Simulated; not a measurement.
**BaO2: equation of state with LDA**

BaO2:

```
Ba O
1.0
    -1.90080    1.90080    3.38930
     1.90080   -1.90080    3.38930
     1.90080    1.90080   -3.38930
Ba O
1 2
Direct
  0.00000 0.00000 0.00000
  0.60930 0.60930 0.00000
  0.39070 0.39070 0.00000
```

```
Program             : unnamed code
Task                : equation of state
Functional          : LDA
Potentials or basis : built-in PAW
Cutoff              : 420 eV
Density cutoff      : 1680 eV
k mesh              : 10 × 10 × 10
Occupations         : fermi-dirac, width 0.05 eV
Spin                : no spin polarisation
```

- Equilibrium volume: 15.42 Å³/atom
- Bulk modulus at fixed shape and positions: 105 GPa
- Pressure derivative of the bulk modulus: 4.8

Energy against volume, from the lowest point:
```tsv
volume (Å³/atom)	energy (meV/atom)
15.348	0.00
15.674	1.22
16.001	6.57
16.328	15.51
16.654	27.70
16.981	42.69
17.307	60.20
```

All runs of the series together: 23 s on 2 threads of AMD EPYC 7R43 64-Core Processor (Zen 3), with other jobs on the host.

Caveat: the cell was scaled at fixed shape and fractional positions, which overstates the stiffness of a crystal with free parameters, most of all of layers and chains. The run has no spin-orbit coupling, so splittings on Ba are missing.
